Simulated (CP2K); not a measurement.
## NbC (Niobocarbide) in CP2K: the effect of functional

NbC (Niobocarbide):

```
Nb C
1.0
     3.16013    0.00000    0.00000
     1.58007    2.73675    0.00000
     1.58007    0.91225    2.58024
Nb C
1 1
Direct
  0.00000 0.00000 0.00000
  0.50000 0.50000 0.50000
```

Alike in all runs:

```yaml
Program: CP2K 2026.2
Task: atomic charges
Potentials_or_basis: POTENTIAL_UZH Nb GTH-PBE-q13, C GTH-PBE-q4; TZVP-MOLOPT-PBE-GTH basis
Density_cutoff: 9184 eV
k_mesh: 10 × 10 × 10
Occupations: fermi-dirac, width 0.05 eV
Spin: no spin polarisation
```

```csv
functional,pressure (GPa)
PBE,5.8
LDA,?
PBEsol,-0.4
HLE16,-52.2
revPBE,7.7
WC,1.0
SCAN,3.7
```

Task: What does the run with functional LDA give?

Result: Pressure -3.0 GPa.

Caveats: the basis of atomic orbitals isn't converged, which shifts pressures, moduli and gaps; the potentials were made for another functional, which shifts forces and pressure (some runs); the potentials were made for a functional far from this one (some runs); the cell as given lies far from equilibrium (some runs).

Run times: 7 timed runs behind this (inputs of 2 atoms) needed 68 s to 2.6 min of wall time each (median 69 s), on one thread of Arm Neoverse V2. Launch command: `OMP_NUM_THREADS=1 cp2k.psmp -i nbc_charges.inp -o nbc_charges.out`. The hosts were shared, so the times are rough.
